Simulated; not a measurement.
Method: DFT PBE, scalar-relativistic, plane waves, PAW. All cells share a 420 eV cutoff and Γ-centred k meshes spaced at most about 0.3 Å⁻¹ (2π included). No spin polarisation.

Temperature and zero-point effects are left out.

Two relaxed structures of MgO:

A.

```cif
data_structure
_symmetry_space_group_name_H-M 'P6_3/mmc'
_symmetry_Int_Tables_number 194
_cell_length_a 3.5206
_cell_length_b 3.5206
_cell_length_c 4.2381
_cell_angle_alpha 90.000
_cell_angle_beta 90.000
_cell_angle_gamma 120.000
_cell_volume 45.49
loop_
_atom_site_label
_atom_site_type_symbol
_atom_site_symmetry_multiplicity
_atom_site_Wyckoff_symbol
_atom_site_fract_x
_atom_site_fract_y
_atom_site_fract_z
_atom_site_occupancy
Mg1 Mg 2 c 0.66667 0.33333 0.75000 1
O1 O 2 d 0.66667 0.33333 0.25000 1
```

B.

```cif
data_structure
_symmetry_space_group_name_H-M 'R-3m:H'
_symmetry_Int_Tables_number 166
_cell_length_a 2.9959
_cell_length_b 2.9959
_cell_length_c 59.9245
_cell_angle_alpha 90.000
_cell_angle_beta 90.000
_cell_angle_gamma 120.000
_cell_volume 465.78
loop_
_atom_site_label
_atom_site_type_symbol
_atom_site_symmetry_multiplicity
_atom_site_Wyckoff_symbol
_atom_site_fract_x
_atom_site_fract_y
_atom_site_fract_z
_atom_site_occupancy
Mg1 Mg 6 c 0.33333 0.66667 0.04230 1
Mg2 Mg 6 c 0.66667 0.33333 0.12563 1
Mg3 Mg 6 c 0.66667 0.33333 0.24873 1
Mg4 Mg 3 b 0.33333 0.66667 0.16667 1
Mg5 Mg 3 a 0.00000 0.00000 0.00000 1
O1 O 6 c 0.00000 0.00000 0.14615 1
O2 O 6 c 0.33333 0.66667 0.10512 1
O3 O 6 c 0.00000 0.00000 0.31288 1
O4 O 6 c 0.00000 0.00000 0.26919 1
```

Question: Which is lower in energy, and by how much?

Answer: A is lower, by 25 meV/atom. A has space group P6_3/mmc (No. 194), 11.4 Å³/atom and a gap of 3.28 eV on its mesh; B has space group R-3m (No. 166), 9.7 Å³/atom and a gap of 3.88 eV. Counting O atoms around Mg (those within 1.25 times the shortest such distance or 1.15 times the sum of covalent radii), A has Mg 5 and B has Mg 6. The lower one is the more open, so pressure narrows the difference. Origin: A and B, each reached from a Materials Project cell. Shaken at random and relaxed again, A came back. The lowest form computed isn't among them: it has the rock salt type, space group Fm-3m (No. 225), 9.6 Å³/atom, is reached from a Materials Project cell and lies 35 meV/atom below the best shown. Checks on A: no imaginary mode on a 2×2×2 q mesh.

Kohn–Sham gaps at this level usually fall short of measured ones. Some candidate types were left out of the draw beforehand, so a known form may be missing.
